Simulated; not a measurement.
Runs of the program on InP. It takes space group P6_3mc (No. 186, hexagonal). The conventional cell has a = 4.168 Å, b = 4.168 Å, c = 6.840 Å, α = 90.00°, β = 90.00°, γ = 120.00°. In (site symmetry 3m) has 4 P at 2.55 to 2.56 Å as nearest neighbours. Around P (site symmetry 3m) lie 4 In at 2.55 to 2.56 Å. Measurements of this composition are mostly on another form, of space group No. 216.

```csv
task,level,cell,smearing,points for each segment of the path,gap on the mesh (eV),pressure (GPa),relaxed volume (Å³/atom)
relaxation of cell and atoms,LDA,relaxed,fermi-dirac 0.05 eV,-,(b),0.0,24.71
band structure,PBEsol,as given,fermi-dirac 0.05 eV,14,0.56,-0.9,-
Born charges,PBEsol,as given,fixed,-,0.56,-,-
relaxation of cell and atoms,BLYP+D3(BJ),relaxed,fermi-dirac 0.05 eV,-,0.50,0.0,(a)
```

Alike in all rows: potentials or basis built-in PAW; no spin polarisation; k mesh 7 × 7 × 4; cutoff (eV) 420.

Task: Estimate the missing entries.

Result: (a) 25.80; (b) 0.64.

Caveats: spin-orbit coupling is left out, which moves the levels of the heavy elements; the PAW data sets come from PBE, with cores solved anew for the run's functional, which leaves a small shift of forces and pressure; odd divisions of the mesh miss points on the zone boundary, where band edges often lie, so the gap on the mesh can be too wide (some runs); the plane-wave basis is chosen anew once the cell has moved, so the energies of steps on either side of that aren't comparable (some runs).

A k mesh can miss the band edges, and the runs leave out spin-orbit coupling on In.

Runs at the PBE level aren't shown here.

Time and hardware: 4 timed runs behind this (inputs of 4 atoms) needed 8.2 to 92 s of wall time each, on 2 threads of Arm Neoverse V2. Among them: LDA cell relaxation, 8.2 s; BLYP+D3(BJ) cell relaxation, 8.7 s; PBEsol band structure, 9.6 s. Launch command: `dft run input.yaml --threads 2 --pin off --max-ram 5120MiB --backend cpu --events-out ev --progress --plain --runs-dir out`. Each time covers all that its run computed. The hosts were shared, so the times are rough. The program was a development build.
